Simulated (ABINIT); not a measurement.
## LaN in ABINIT: the effect of potentials

LaN:

```xyz
4
Lattice="4.4585 0.0000 0.0000 0.0000 4.4585 0.0000 0.0000 0.0000 3.7561" Properties=species:S:1:pos:R:3 pbc="T T T"
La    0.0000    2.2292    2.7739
La    2.2292    0.0000    0.9822
N     0.0000    0.0000    0.0000
N     2.2292    2.2292    0.0000
```

The cell comes from a database or a generator and needn't be the stable form of this composition.

Alike in all runs:

```yaml
Program: ABINIT 10.8.3 (patched build)
Task: single point
Functional: PBE
k_mesh: 6 × 6 × 7
Occupations: fermi-dirac, width 0.05 eV
Spin: no spin polarisation
```

Question: One run gave: gap on the mesh 1.68 eV; pressure 0.8 GPa; largest force 0.04 eV/Å. Which potentials did it use?
A. unnamed-code NC PBE
B. JTH PAW PBE v2.0
C. SPMS NC PBE v1.0

Answer: B.

```csv
potentials,cutoff,gap on the mesh (eV),pressure (GPa),largest force (eV/Å)
unnamed-code NC PBE,1497 eV,1.70,-0.1,0.02
SPMS NC PBE v1.0,1197 eV,1.71,0.6,0.02
JTH PAW PBE v2.0,707 eV,1.68,0.8,0.04
```

Caveats: spin-orbit coupling is left out, which moves the levels of the heavy elements; an odd mesh through Γ misses points on the zone boundary, where band edges often lie.

Time and hardware: 3 timed runs behind this (PBE single point; inputs of 4 atoms) took 2.7 to 18 min of wall time each, on one thread of Arm Neoverse V1. Launch command: `abinit run.abi > log 2>&1`. The hosts were shared with other jobs, which can slow a run.
